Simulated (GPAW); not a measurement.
# FeO (Wuestite) (Fm-3m) in GPAW: notebook, part 2 of 3

GPAW 26.7.0.

### Step 4. Equation of state, PBEsol+D4, collinear spin, ferromagnetic start

run.py reads:

```python
from ase import Atoms
from ase.calculators.mixing import SumCalculator
from ase.eos import EquationOfState
from ase.io import Trajectory
from ase.units import GPa
from dftd4.ase import DFTD4
from gpaw import GPAW, PW, setup_paths

setup_paths.insert(0, '.')

atoms = Atoms(['Fe', 'O'],
              cell=[[0.0, 2.1554, 2.1554],
                    [2.1554, 0.0, 2.1554],
                    [2.1554, 2.1554, 0.0]],
              scaled_positions=[[0.0, 0.0, 0.0],
                                [0.5, 0.5, 0.5]],
              pbc=True)
atoms.set_initial_magnetic_moments([3.0, 0.0])

traj = Trajectory('eos.traj', 'w')
volumes, energies = [], []
for x in [0.94, 0.96, 0.98, 1.0, 1.02, 1.04, 1.06]:
    a = atoms.copy()
    a.set_cell(atoms.cell * x**(1 / 3), scale_atoms=True)
    calc = GPAW(mode=PW(800),
                xc='PBEsol',
                kpts={'size': (9, 9, 9), 'gamma': True},
                occupations={'name': 'fermi-dirac', 'width': 0.05},
                nbands=17,
                convergence={'density': 1e-05, 'energy': 1e-05},
                maxiter=150,
                txt=f'eos-{x:.2f}.txt')
    a.calc = SumCalculator([calc, DFTD4(method='pbesol')])
    energies.append(a.get_potential_energy())
    volumes.append(a.get_volume())
    p = -a.get_stress()[:3].mean() / GPa
    calc.write(f'eos-{x:.2f}.gpw')
    traj.write(a)
    print(f'{x:.2f} {volumes[-1]:10.4f} A^3 {energies[-1]:14.6f} eV {p:9.3f} GPa', flush=True)

v0, e0, B = EquationOfState(volumes, energies, eos='birchmurnaghan').fit()
print(f'V0 = {v0:.4f} A^3, E0 = {e0:.6f} eV, B0 = {B / GPa:.2f} GPa')
```

Potentials or basis: PAW data sets generated in the run's folder for this functional, pw.

Launch:

```sh
$ gpaw-setup -f PBEsol Fe O
$ OMP_NUM_THREADS=1 python run.py
```

Log:

```text
__  _  _
 | _ |_)|_||  |
 |__||  | ||/\| - 26.7.0

Input parameters:
  mode=PW(ecut=800.0),
  convergence={'density': 1e-05, 'energy': 1e-05},
  kpts=MonkhorstPack(size=(9, 9, 9), gamma=True),
  maxiter=150,
  nbands=17,
  occupations=Occupations(name='fermi-dirac', width=0.05),
  xc=XC(name='PBEsol')

Diagonalizing LCAO Hamiltonian
Converting LCAO to pw mode

              O

       Fe

Atoms  # Å, Bohr magnetons
|   | symbol |        x |        y |        z |    initial magnetic moments |
|---|--------|----------|----------|----------|-----------------------------|
| 0 |     Fe | 0.000000 | 0.000000 | 0.000000 | ( 0.0000,  0.0000,  3.0000) |
| 1 |      O | 2.111400 | 2.111400 | 2.111400 | ( 0.0000,  0.0000,  0.0000) |

Unit cell  # Å
| periodic |        x |        y |        z |  lengths |    angles |
|----------|----------|----------|----------|----------|-----------|
|      yes | 0.000000 | 2.111400 | 2.111400 | 2.985970 | 60.000000 |
|      yes | 2.111400 | 0.000000 | 2.111400 | 2.985970 | 60.000000 |
|      yes | 2.111400 | 2.111400 | 0.000000 | 2.985970 | 60.000000 |

Number of symmetries: 48
Symmetry operations  # r_c * U_cc + t_c -> r_c
|    | kind |            matrix            |
|----|------|------------------------------|
|  0 |  σ   |  1, 0, 0,  1, 0,-1,  1,-1, 0 |
|  1 |  C2  |  1, 0, 0,  1,-1, 0,  1, 0,-1 |
|  2 |  E   |  1, 0, 0,  0, 1, 0,  0, 0, 1 |
|  3 |  σ   |  1, 0, 0,  0, 0, 1,  0, 1, 0 |
|  4 |  C4  |  1, 0,-1,  1, 0, 0,  1,-1, 0 |
|  5 |  S6  |  1, 0,-1,  1,-1, 0,  1, 0, 0 |
|  6 |  σ   |  1, 0,-1,  0, 1,-1,  0, 0,-1 |
|  7 |  C3  |  1, 0,-1,  0, 0,-1,  0, 1,-1 |
|  8 |  S6  |  1,-1, 0,  1, 0, 0,  1, 0,-1 |
|  9 |  C4  |  1,-1, 0,  1, 0,-1,  1, 0, 0 |
| 10 |  C3  |  1,-1, 0,  0,-1, 1,  0,-1, 0 |
| 11 |  σ   |  1,-1, 0,  0,-1, 0,  0,-1, 1 |
| 12 |  σ   |  0, 1, 0,  1, 0, 0,  0, 0, 1 |
| 13 |  C4  |  0, 1, 0,  0, 1,-1, -1, 1, 0 |
| 14 |  C3  |  0, 1, 0,  0, 0, 1,  1, 0, 0 |
| 15 |  S6  |  0, 1, 0, -1, 1, 0,  0, 1,-1 |
| 16 |  C2  |  0, 1,-1,  1, 0,-1,  0, 0,-1 |
| 17 |  σ   |  0, 1,-1,  0, 1, 0, -1, 1, 0 |
| 18 |  S4  |  0, 1,-1,  0, 0,-1,  1, 0,-1 |
| 19 |  C4  |  0, 1,-1, -1, 1, 0,  0, 1, 0 |
| 20 |  C3  |  0, 0, 1,  1, 0, 0,  0, 1, 0 |
| 21 |  σ   |  0, 0, 1,  0, 1, 0,  1, 0, 0 |
| 22 |  S6  |  0, 0, 1,  0,-1, 1, -1, 0, 1 |
| 23 |  C4  |  0, 0, 1, -1, 0, 1,  0,-1, 1 |
| 24 |  S4  |  0, 0,-1,  1, 0,-1,  0, 1,-1 |
| 25 |  C3  |  0, 0,-1,  0, 1,-1,  1, 0,-1 |
| 26 |  C2  |  0, 0,-1,  0,-1, 0, -1, 0, 0 |
| 27 |  S6  |  0, 0,-1, -1, 0, 0,  0,-1, 0 |
[... 118 lines left out ...]

eigensolver:
  PPCG
  Converge bands: occupied
  niter=2

density mixing:
  MSR1-Mixer
  Pratt-step length: 0.05
  Maximum mixing coefficient: 0.75
  Old densities: 10
  SVD Regularization: 0.005
  Good broyden scale: 1.0
  Trust region scale: 1.0
  Backstep threshold: 4.0
  History deletion threshold: 6.0
  Fourier metric: weight=20.0, sigma=0.015

occupation numbers:
  Fermi-Dirac:
    width: 0.0500  # eV

poisson solver:
  ecut: 6400.0  # eV

xc functional:
  name: PBEsol with 2 nearest neighbor stencil

convergence criteria:
- Maximum integral of absolute [dens]ity change: 1e-05 electrons / valence electron
- Maximum [total energy] change in last 3 cyles: 1e-05 eV / valence electron
- Maximum integral of absolute [eigenst]ate change: 4e-08 eV^2 / valence electron
maximum number of iterations: 150

SCF iterations
|iter     | |      energy | eigst |  dens |  magmom |
|---------|-|-------------|-------|-------|---------|
|iter:   1| |  -17.215013 | -0.01 |       |  +3.0023|
|iter:   2| |  -17.034103 | -2.04 | -0.76 |  +3.0487|
|iter:   3| |  -16.742872 | -1.84 | -0.81 |  +3.4131|
|iter:   4| |  -16.793866 | -3.13 | -1.25 |  +3.6345|
|iter:   5| |  -16.818435 | -2.60 | -1.47 |  +3.9093|
|iter:   6| |  -16.819106 | -3.89 | -2.02 |  +4.0007|
|iter:   7| |  -16.818971 | -4.82 | -2.40 |  +3.9765|
|iter:   8| |  -16.819122 | -5.14 | -2.72 |  +3.9986|
|iter:   9| |  -16.819114 | -6.48 | -3.30 |  +3.9931|
|iter:  10| |  -16.819119c| -6.86 | -3.84 |  +3.9937|
|iter:  11| |  -16.819118c| -7.68c| -4.34 |  +3.9933|
|iter:  12| |  -16.819118c| -8.67c| -5.16c|  +3.9933|

Converged in 12 steps
Energy contributions relative to reference atoms: (reference = -36621.116537)

Energy contributions:
  Kinetic:          30.434069
  Coulomb:         -26.450895
  Zero:              0.262329
  External:          0.000000
  Xc:              -21.059705
  Entropy:          -0.009833
  Spinorbit:         0.000000
  ----------------------------
  Free energy:     -16.824035
  Extrapolated:    -16.819118

dipole moment: (-10.166665, -10.166665, -10.166665)  # |e|*Ang

Total magnetic moment: (0.000000, 0.000000, 3.993345)

Local magnetic moments
|        x |        y |        z |
|----------|----------|----------|
| 0.000000 | 0.000000 | 3.526978 |  # Fe   0
| 0.000000 | 0.000000 | 0.248394 |  # O    1

Fermi level: 9.973
Eigenvalues  # (at kpt = [0.000, 0.000, 0.000])
| band index |      eig [eV] | occ [0-1] |      eig [eV] | occ [0-1] |
|------------|---------------|-----------|---------------|-----------|
|          0 |       -11.308 |     1.000 |       -10.737 |     1.000 |
|          1 |         5.836 |     1.000 |         6.445 |     1.000 |
|          2 |         5.836 |     1.000 |         6.445 |     1.000 |
|          3 |         5.836 |     1.000 |         6.445 |     1.000 |
|          4 |         6.057 |     1.000 |         9.167 |     1.000 |
|          5 |         6.057 |     1.000 |         9.167 |     1.000 |
[... 9 lines left out ...]
|         15 |        31.382 |     0.000 |        33.103 |     0.000 |
|         16 |        31.382 |     0.000 |        33.103 |     0.000 |

No gap
No difference between direct/indirect transitions

Stress tensor  # eV/Ang^3
|         x |         y |         z |
|-----------|-----------|-----------|
| -0.036220 | -0.000000 |  0.000000 |
| -0.000000 | -0.036220 |  0.000000 |
|  0.000000 |  0.000000 | -0.036220 |

# Writing to eos-0.94.gpw (mode='')
```

Wall time 3.8 min (1 thread of Arm Neoverse V1, shared host); peak memory 0.25 GiB.

Results:

* Equilibrium volume: 10.01 Å³/atom (rough: see the caveat)
* Bulk modulus: 459 GPa (rough)

Energy against volume, from the lowest point:
```tsv
volume (Å³/atom)	energy (meV/atom)
9.413	55.01
9.613	52.29
9.813	0.00
10.013	7.21
10.214	20.49
10.414	37.82
10.614	58.53
```

Caveat: the energies scatter about the fit; the fit is doubtful: noisy points or a state that changes with volume.

### Step 5. Band structure, revTPSS, collinear spin, ferromagnetic start

run.py reads:

```python
from ase.dft.bandgap import bandgap
from ase.io import read, write
from ase.units import GPa
from gpaw import GPAW, PW

atoms = read('FeO.xyz')
atoms.set_initial_magnetic_moments([3.0, 0.0])

calc = GPAW(mode=PW(800),
            xc='MGGA_X_REVTPSS+MGGA_C_REVTPSS',
            kpts={'size': (9, 9, 9), 'gamma': True},
            occupations={'name': 'fermi-dirac', 'width': 0.05},
            nbands=17,
            convergence={'density': 1e-05, 'energy': 1e-05},
            eigensolver='davidson',
            maxiter=150,
            txt='gpaw.txt')
atoms.calc = calc
energy = atoms.get_potential_energy()
forces = atoms.get_forces()
stress = atoms.get_stress()
calc.write('gs.gpw')
write('result.traj', atoms)
print(f'Energy: {energy:.6f} eV')
print('Forces (eV/A):')
print(forces.round(4))
print('Stress (GPa):', (stress / GPa).round(3))
print('Moments:', calc.get_magnetic_moments().round(3))
print('Fermi level:', round(calc.get_fermi_level(), 4), 'eV')
print(f'Gap: {bandgap(calc)[0]:.4f} eV, direct: {bandgap(calc, direct=True)[0]:.4f} eV')

path = atoms.cell.bandpath('GXWKGLUWLK,UX', npoints=80, eps=1e-4)
bs_calc = calc.fixed_density(kpts=path, symmetry='off', nbands=26,
                             convergence={'bands': 'CBM+6.0', 'eigenstates': 1e-6}, txt='bands.txt')
bs = bs_calc.band_structure()
bs.write('bs.json')
print(f'Gap on the path: {bandgap(bs_calc)[0]:.4f} eV')
```

FeO.xyz reads:

```xyz
2
Lattice="0.0000000000 2.1554000000 2.1554000000 2.1554000000 0.0000000000 2.1554000000 2.1554000000 2.1554000000 0.0000000000" Properties=species:S:1:pos:R:3 pbc="T T T"
Fe     0.0000000000      0.0000000000      0.0000000000
O      2.1554000000      2.1554000000      2.1554000000
```

Potentials or basis: GPAW PAW data sets (gpaw-data 1.2.1), pw.

Launch:

```sh
$ OMP_NUM_THREADS=1 python run.py
```

Wall time 3.3 min (1 thread of Arm Neoverse V1, shared host); peak memory 0.36 GiB.

The run converged. Its results:

```yaml
Free_energy: -14.6050 eV
Pressure: -4.3 GPa
Band_gap_along_the_path: none (metal or under the smearing width)
Net_moment: 4.00 μB per cell
Site_moments: Fe +3.57; O +0.22 μB
```

Levels at the corners of the path, in eV from the Fermi level:
Spin up:
| point | band 7 | band 8 | band 9 | band 10 |
| --- | --- | --- | --- | --- |
| Γ | -4.07 | -3.87 | -3.87 | -0.41 |
| X | -3.01 | -2.97 | -2.97 | 5.12 |
| W | -3.12 | -2.97 | -1.91 | 7.37 |
| K | -2.82 | -2.68 | -1.89 | 6.63 |
| Γ | -4.07 | -3.87 | -3.87 | -0.41 |
| L | -2.67 | -0.50 | -0.50 | 3.52 |
| U | -2.82 | -2.68 | -1.89 | 6.63 |
| W | -3.12 | -2.97 | -1.91 | 7.37 |
| L | -2.67 | -0.50 | -0.50 | 3.52 |
| K | -2.82 | -2.68 | -1.89 | 6.63 |
| U | -2.82 | -2.68 | -1.89 | 6.63 |
| X | -3.01 | -2.97 | -2.97 | 5.12 |
Spin down:
```csv
point,band 3,band 4,band 5,band 6,band 7,band 8
Γ,-3.52,-3.52,-0.73,-0.73,-0.73,0.49
X,-4.73,-4.73,-2.22,0.83,0.83,1.07
W,-6.45,-5.77,-0.04,-0.04,0.83,1.37
K,-6.42,-5.09,-0.84,0.63,0.73,1.61
Γ,-3.52,-3.52,-0.73,-0.73,-0.73,0.49
L,-5.33,-5.33,0.47,0.47,0.64,3.08
U,-6.42,-5.09,-0.84,0.63,0.73,1.61
W,-6.45,-5.77,-0.04,-0.04,0.83,1.37
L,-5.33,-5.33,0.47,0.47,0.64,3.08
K,-6.42,-5.09,-0.84,0.63,0.73,1.61
U,-6.42,-5.09,-0.84,0.63,0.73,1.61
X,-4.73,-4.73,-2.22,0.83,0.83,1.07
```

Caveat: the PAW data sets were made with another functional, which shifts forces and pressure a little; a cell with one magnetic atom can't hold antiferromagnetic order, which such compounds often take; semilocal functionals often make such compounds metallic where correlation or magnetic order opens a gap, which also shifts bond lengths.

(Continued in part 3 of 3.)
